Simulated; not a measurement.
**VBiO4, one structure, two calculations**

Cell: a structure deposited in the COD whose atoms were relaxed with PBE, the cell held.

```cif
data_VBiO4
_symmetry_space_group_name_H-M 'I4_1/amd:1'
_symmetry_Int_Tables_number 141
_cell_length_a 7.3030
_cell_length_b 7.3030
_cell_length_c 6.5840
_cell_angle_alpha 90.000
_cell_angle_beta 90.000
_cell_angle_gamma 90.000
loop_
_atom_site_label
_atom_site_type_symbol
_atom_site_symmetry_multiplicity
_atom_site_Wyckoff_symbol
_atom_site_fract_x
_atom_site_fract_y
_atom_site_fract_z
V V 4 b 0.0000 0.0000 0.5000
Bi Bi 4 a 0.0000 0.5000 0.2500
O O 16 h 0.5000 0.3183 0.8325
```

One atom of each set is listed; the run and its k-mesh use a cell of 12 atoms with edges of 6.12, 6.12, 6.12 Å.

First run. The numbers come from a DFT calculation (PBE, plane waves and PAW, scalar-relativistic, 420 eV cutoff, Γ-centred 4×4×4 k-points, Fermi–Dirac smearing 0.02 eV).

```
site  V_zz (10²¹ V/m²)     η
   V             -3.16  0.00
  Bi             13.85  0.00
   O             -3.45  0.59
```

Second run. The same atoms and settings, except that the functional is r2SCAN and the cutoff is 500 eV.

Problem. Given the first result, estimate the second.

Solution. 

```tsv
site	V_zz	η	change of V_zz
V	-3.35	0.00	-0.19
Bi	13.32	0.00	-0.53
O	-3.44	0.71	+0.01
```

The largest change of V_zz is on Bi, from 13.85 to 13.32. In per cent, |V_zz| changes by +6 on V, -4 on Bi, 0 on O (all sites that start above 0.5).

Spin–orbit coupling is left out, which by the program's warning shifts gradients at and beside heavy atoms such as Bi by some per cent, and by up to a factor of two.
For the second run: At this cell the principal stresses reach 6 GPa in size with r2SCAN, which can matter for small gradients. The largest force is 0.3 eV/Å, so the atoms aren't at the calculated equilibrium and relaxing them would move these values.

Run times: of two timed runs behind this (inputs of 12 atoms), the shorter took 21 s of wall time and the longer 25 s, on one thread of Intel Xeon Platinum 8488C (Sapphire Rapids). Launch command: `dft run input.yaml --threads 1 --pin off --max-ram 2560MiB --backend cpu --events-out ev --progress --plain --runs-dir out`. The hosts were shared with other jobs. The program was a development build.
